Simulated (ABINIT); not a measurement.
# TiAl3 (I4/mmm) in ABINIT: a series of runs

One crystal, TiAl3, is run at these levels: PBEsol, LDA; tasks: positron lifetime, optical spectrum, phonons.

Everything below comes from runs of ABINIT 10.8.3 (patched build). Logs are shortened: lines on timing, memory, paths and dates and some standing lists are left out, and cuts for length are marked. The log counts tension as positive stress, the text compression.

## Step 1: The crystal as given

The structure is tetragonal, space group I4/mmm (No. 139). Conventional cell: a = 3.822 Å, b = 3.822 Å, c = 8.561 Å, α = 90.00°, β = 90.00°, γ = 90.00°. Ti (site symmetry 4/mmm) is surrounded by 12 Al at 2.70 to 2.87 Å. Al (site symmetry -4m2) is surrounded by 8 Al at 2.70 to 2.87 Å and 4 Ti at 2.87 Å. Al (site symmetry 4/mmm) is surrounded by 4 Ti at 2.70 Å and 8 Al at 2.87 Å.

The cell comes from a database or a generator and needn't be the stable form of this composition.

## Step 2: Positron lifetime, PBEsol

Input file run.abi:

```
# Datasets
ndtset 2

# Pseudopotentials
pp_dirpath "./"
pseudos "Ti.GGA_PBE-JTH.xml, Al.GGA_PBE-JTH.xml"

# Structure
acell 3*1.0
rprim
    -3.6114683927     3.6114683927     8.0892916522
     3.6114683927    -3.6114683927     8.0892916522
     3.6114683927     3.6114683927    -8.0892916522
ntypat 2
znucl 22 13
natom 4
typat 1 2 2 2
xred
            0.0            0.0            0.0
            1/4            3/4            1/2
            3/4            1/4            1/2
            1/2            1/2            0.0

# Plane-wave basis
ecut 13.0
pawecutdg 26.0

# Exchange and correlation
ixc -116133

# SCF cycle
nstep 80

# Output
iomode 3
prteig 0
prtebands 0
prtwf 0

# Dataset 1: electrons
kptopt1 1
ngkpt1 7 7 7
nshiftk1 1
shiftk1 0.0 0.0 0.0
nband1 15
occopt1 6
tsmear1 0.2 eV
tolvrs1 1.0e-10
prtden1 1

# Dataset 2: positron in the electrons' density
positron2 1
ixcpositron2 11
getden2 1
kptopt2 0
nkpt2 1
kpt2 0.0 0.0 0.0
nband2 1
occopt2 2
occ2 1.0
posocc2 1.0
toldfe2 1.0e-7
nline2 10
nnsclo2 2
optforces2 0
optstress2 0
prtden2 0
```

Potentials or basis: JTH PAW PBE v2.0.

Run with:

```console
abinit run.abi > log 2>&1
```

run.abo:

```text
.Version 10.8.3 of ABINIT
 DATASET    1 : space group I4/m m m (#139); Bravais tI (body-center tetrag.)
================================================================================
 Values of the parameters that define the memory need for DATASET  1.
     intxc =       0    ionmov =       0      iscf =      17    lmnmax =      18
     lnmax =       6     mgfft =      32  mpssoang =       3    mqgrid =    3001
     natom =       4  nloc_mem =       2    nspden =       1   nspinor =       1
    nsppol =       1      nsym =      16    n1xccc =       1    ntypat =       2
    occopt =       6   xclevel =       2
       mpw =         960          nfft =       32768          nkpt =          40
 PAW method is used; the additional fine FFT grid is defined by:
   mgfftf=        45    nfftf =     91125
================================================================================
================================================================================

 DATASET    2 : space group I4/m m m (#139); Bravais tI (body-center tetrag.)
================================================================================
 Values of the parameters that define the memory need for DATASET  2.
     intxc =       0    ionmov =       0      iscf =      17    lmnmax =      18
     lnmax =       6     mgfft =      32  mpssoang =       3    mqgrid =    3001
     natom =       4  nloc_mem =       2    nspden =       1   nspinor =       1
    nsppol =       1      nsym =      16    n1xccc =       1    ntypat =       2
    occopt =       2   xclevel =       2
       mpw =         471          nfft =       32768          nkpt =           1
 PAW method is used; the additional fine FFT grid is defined by:
   mgfftf=        45    nfftf =     91125
================================================================================
================================================================================

--------------------------------------------------------------------------------
------------- Echo of variables that govern the present computation ------------
--------------------------------------------------------------------------------
 -outvars: echo values of preprocessed input variables --------
            acell      1.0000000000E+00  1.0000000000E+00  1.0000000000E+00 Bohr
              amu      4.78800000E+01  2.69815390E+01
             ecut      1.30000000E+01 Hartree
           getden1          0
           getden2          1
              ixc     -116133
      ixcpositron1          1
      ixcpositron2         11
           jdtset        1    2
           kptopt1          1
           kptopt2          0
         kptrlatt        7    0    0      0    7    0      0    0    7
          kptrlen1     5.05605575E+01
          kptrlen2     3.00000000E+01
            natom           4
            nband1         15
            nband2          1
           ndtset           2
            ngfft          32      32      32
          ngfftdg          45      45      45
             nkpt1         40
             nkpt2          1
            nline1          4
            nline2         10
           nnsclo1          0
           nnsclo2          2
            nstep          80
             nsym          16
           ntypat           2
           occopt1          6
           occopt2          2
        optforces1          2
        optforces2          0
        optstress1          1
        optstress2          0
        pawecutdg      2.60000000E+01 Hartree
         positron1          0
         positron2          1
           prtden1          1
           prtden2          0
        prtebands           0
           prteig           0
            prtwf           0
            rprim     -3.6114683927E+00  3.6114683927E+00  8.0892916522E+00
                       3.6114683927E+00 -3.6114683927E+00  8.0892916522E+00
                       3.6114683927E+00  3.6114683927E+00 -8.0892916522E+00
           shiftk1     0.00000000E+00  0.00000000E+00  0.00000000E+00
           shiftk2     5.00000000E-01  5.00000000E-01  5.00000000E-01
          spgroup         139
           toldfe1     0.00000000E+00 Hartree
           toldfe2     1.00000000E-07 Hartree
           tolvrs1     1.00000000E-10
           tolvrs2     0.00000000E+00
           tsmear1     7.34986444E-03 Hartree
           tsmear2     1.00000000E-02 Hartree
            typat      1  2  2  2
           useylm           1
           xangst      0.0000000000E+00  0.0000000000E+00  0.0000000000E+00
                       1.9111067700E+00  1.1750094465E-16  2.1403343959E+00
                       1.2891415237E-16  1.9111067700E+00  2.1403343959E+00
                      -2.1963585303E-17 -2.1963585303E-17  4.2806687918E+00
            xcart      0.0000000000E+00  0.0000000000E+00  0.0000000000E+00
                       3.6114683927E+00  2.2204460493E-16  4.0446458261E+00
                       2.4361244174E-16  3.6114683927E+00  4.0446458261E+00
                      -4.1505160966E-17 -4.1505160966E-17  8.0892916522E+00
             xred      0.0000000000E+00  0.0000000000E+00  0.0000000000E+00
                       2.5000000000E-01  7.5000000000E-01  5.0000000000E-01
                       7.5000000000E-01  2.5000000000E-01  5.0000000000E-01
                       5.0000000000E-01  5.0000000000E-01 -1.1492599811E-17
            znucl       22.00000   13.00000

[... 268 lines left out ...]

================================================================================

--- !BeginCycle
iteration_state: {dtset: 2, }
solver: {iscf: 17, nstep: 80, nline: 10, wfoptalg: 10, }
tolerances: {toldfe: 1.00E-07, }
...

     iter   Etot(hartree)      deltaE(h)  residm     nres2
 ETOT  1  -65.303790416947    -6.530E+01 3.203E+00 3.223E-01
 ETOT  2  -65.365877841429    -6.209E-02 2.002E-04 4.292E-02
 ETOT  3  -65.365886405584    -8.564E-06 1.514E-08 9.199E-03
 ETOT  4  -65.365888528224    -2.123E-06 1.474E-12 1.213E-04
 ETOT  5  -65.365886405954     2.122E-06 8.356E-16 9.698E-06
 ETOT  6  -65.365886405954     1.421E-14 5.394E-21 1.201E-06
 ETOT  7  -65.365886407295    -1.342E-09 7.044E-22 7.740E-08

 At SCF step    7, etot is converged :
  for the second time, diff in etot=  1.342E-09 < toldfe=  1.000E-07

--- !ResultsGS
iteration_state: {dtset: 2, }
comment   : Summary of ground state results
lattice_vectors:
- [ -3.6114684,   3.6114684,   8.0892917, ]
- [  3.6114684,  -3.6114684,   8.0892917, ]
- [  3.6114684,   3.6114684,  -8.0892917, ]
lattice_lengths: [   9.56672,    9.56672,    9.56672, ]
lattice_angles: [135.642, 135.642,  64.535, ] # degrees, (23, 13, 12)
lattice_volume:   4.2202494E+02
convergence: {deltae: -1.342E-09, res2:  7.740E-08, residm:  7.044E-22, diffor:  0.000E+00, }
etotal    :  -6.53658864E+01
entropy   :   0.00000000E+00
fermie    :  -4.02321990E-01
cartesian_stress_tensor: null
pressure_GPa: null
xred      :
- [  0.0000E+00,   0.0000E+00,   0.0000E+00, Ti]
- [  2.5000E-01,   7.5000E-01,   5.0000E-01, Al]
- [  7.5000E-01,   2.5000E-01,   5.0000E-01, Al]
- [  5.0000E-01,   5.0000E-01,  -1.1493E-17, Al]
cartesian_forces: null
force_length_stats: {min: null, max: null, mean: null, }
...

 Integrated electronic density in atomic spheres:
 ------------------------------------------------
 Atom  Sphere_radius  Integrated_density
    1        2.30803          0.09992938
    2        1.90363          0.01248886
    3        1.90363          0.01248886
    4        1.90363          0.01327001

--------------------------------------------------------------------------------
 Results for electron-positron annihilation:

 # Zero-positron density limit of Arponen and Pajanne fitted by Sterne & Kaiser
   Ref.: P.A. Sterne and J.H. Kaiser, Phys. Rev. B 43, 13892 (1991)
 # Enhancement factor of Sterne & Kaiser
   Ref.: P.A. Sterne and J.H. Kaiser, Phys. Rev. B 43, 13892 (1991)

 Positron lifetime                         (ps)   =  1.45112837E+02
 Positron lifetime with IPM for core elec. (ps)   =  1.47426978E+02
 Annihilation rate                         (ns-1) =  6.89118910E+00
 Annihilation rate with IPM for core elec. (ns-1) =  6.78301904E+00

 Annihilation rate core/valence decomposition:
   Core    contribution to ann.rate          (ns-1) =  5.52307464E-01
   Valence contribution to ann.rate          (ns-1) =  6.33888163E+00
   Core    contribution to ann.rate with IPM (ns-1) =  4.14855697E-01
   Valence contribution to ann.rate with IPM (ns-1) =  6.36816334E+00

 Annihilation rate PAW decomposition:
   Plane-wave contribution to ann.rate          (ns-1) =  6.52840007E+00
   Plane-wave valence contribution to ann.rate  (ns-1) =  6.39579441E+00
   On-site core contribution to ann.rate        (ns-1) =  4.19701797E-01
   On-site valence contribution to ann.rate     (ns-1) = -5.69127712E-02
   Plane-wave contribution to ann.rate with IPM (ns-1) =  6.48277135E+00
   Plane-wave core contrb. to ann.rate with IPM (ns-1) =  5.62791381E-02

      (*) IPM=Independent particle Model

================================================================================

 ----iterations are completed or convergence reached----

 Mean square residual over all n,k,spin=   70.443E-23; max=  70.443E-23
 reduced coordinates (array xred) for    4 atoms
       0.000000000000      0.000000000000      0.000000000000
       0.250000000000      0.750000000000      0.500000000000
       0.750000000000      0.250000000000      0.500000000000
       0.500000000000      0.500000000000     -0.000000000000
 rms dE/dt=  0.0000E+00; max dE/dt=  0.0000E+00; dE/dt below (all hartree)
    1       0.000000000000      0.000000000000      0.000000000000
    2       0.000000000000      0.000000000000      0.000000000000
    3       0.000000000000      0.000000000000      0.000000000000
    4       0.000000000000      0.000000000000      0.000000000000

 cartesian coordinates (angstrom) at end:
    1      0.00000000000000     0.00000000000000     0.00000000000000
    2      1.91110677001681     0.00000000000000     2.14033439589403
    3      0.00000000000000     1.91110677001681     2.14033439589403
    4     -0.00000000000000    -0.00000000000000     4.28066879178806
 length scales=  1.000000000000  1.000000000000  1.000000000000 bohr
              =  0.529177210544  0.529177210544  0.529177210544 angstroms
 Fermi (or HOMO) energy (hartree) =  -0.40232   Average Vxc (hartree)=  -0.33269
 Eigenvalues (hartree) for nkpt=   1  k points:
 kpt#   1, nband=  1, wtk=  1.00000, kpt=  0.0000  0.0000  0.0000 (reduced coord)
  -0.40232

--- !EnergyTerms
iteration_state     : {dtset: 2, }
comment             : Components of total free energy in Hartree
kinetic             :  1.46824592918480E-01
local_psp           : -2.75149935849041E-01
PAW spherical_terms :  4.26936536678714E-02
positronic          : -8.56316892626849E-02
electronic          : -6.49635644159276E+01
electron_positron_interaction: -3.16619172107748E-01
total_energy        : -6.53658152772981E+01
total_energy_eV     : -1.77869444679400E+03
...

--- !EnergyTermsDC
iteration_state     : {dtset: 2, }
comment             : '"Double-counting" decomposition of free energy'
band_energy         : -4.02321990320980E-01
PAW spherical_terms :  0.00000000000000E+00
electron_positron_dc:  3.16619171060931E-01
positronic          : -8.57028192600508E-02
electronic          : -6.49635644159276E+01
electron_positron_interaction: -3.16619172107748E-01
total_energy_dc     : -6.53658864072954E+01
total_energy_dc_eV  : -1.77869638233984E+03
...

== END DATASET(S) ==============================================================
================================================================================

 -outvars: echo values of variables after computation  --------
            acell      1.0000000000E+00  1.0000000000E+00  1.0000000000E+00 Bohr
           etotal1    -6.4963564416E+01
           etotal2    -6.5365886407E+01
            fcart1     8.1912066586E-32 -1.3652011098E-31 -2.4379789329E-32
                      -1.3652011098E-31 -5.7338446611E-31  7.3139367988E-32
                      -2.7304022195E-32  8.4642468806E-31 -2.4379789329E-32
                       8.1912066586E-32 -1.3652011098E-31 -2.4379789329E-32
            fcart2     9.9999999999E+99  9.9999999999E+99  9.9999999999E+99
                       9.9999999999E+99  9.9999999999E+99  9.9999999999E+99
                       9.9999999999E+99  9.9999999999E+99  9.9999999999E+99
                       9.9999999999E+99  9.9999999999E+99  9.9999999999E+99
            rprim     -3.6114683927E+00  3.6114683927E+00  8.0892916522E+00
                       3.6114683927E+00 -3.6114683927E+00  8.0892916522E+00
                       3.6114683927E+00  3.6114683927E+00 -8.0892916522E+00
           strten1     1.4274953448E-05  1.4274953448E-05 -3.4313811765E-06
                       0.0000000000E+00  0.0000000000E+00  0.0000000000E+00
           strten2     9.9999999999E+99  9.9999999999E+99  9.9999999999E+99
                       9.9999999999E+99  9.9999999999E+99  9.9999999999E+99
           xangst      0.0000000000E+00  0.0000000000E+00  0.0000000000E+00
                       1.9111067700E+00  1.1750094465E-16  2.1403343959E+00
                       1.2891415237E-16  1.9111067700E+00  2.1403343959E+00
                      -2.1963585303E-17 -2.1963585303E-17  4.2806687918E+00
             xred      0.0000000000E+00  0.0000000000E+00  0.0000000000E+00
                       2.5000000000E-01  7.5000000000E-01  5.0000000000E-01
                       7.5000000000E-01  2.5000000000E-01  5.0000000000E-01
                       5.0000000000E-01  5.0000000000E-01 -1.1492599811E-17
 Calculation completed.
```

Run time: 31 s. Hardware: 1 thread of Arm Neoverse V1, shared host; peak memory 0.1 GiB.

Results:

```
Free energy                                               : -1767.7486 eV
Pressure                                                  : -0.2 GPa
Band gap on the k mesh                                    : none (metal or under the smearing width)
Positron lifetime, core in the independent-particle model : 147 ps
Positron lifetime                                         : 145 ps
```

Caveat: the PAW basis is incomplete for the positron; the PAW data sets were made with another functional, which shifts forces and pressure a little.

[end of part 1 of 2]
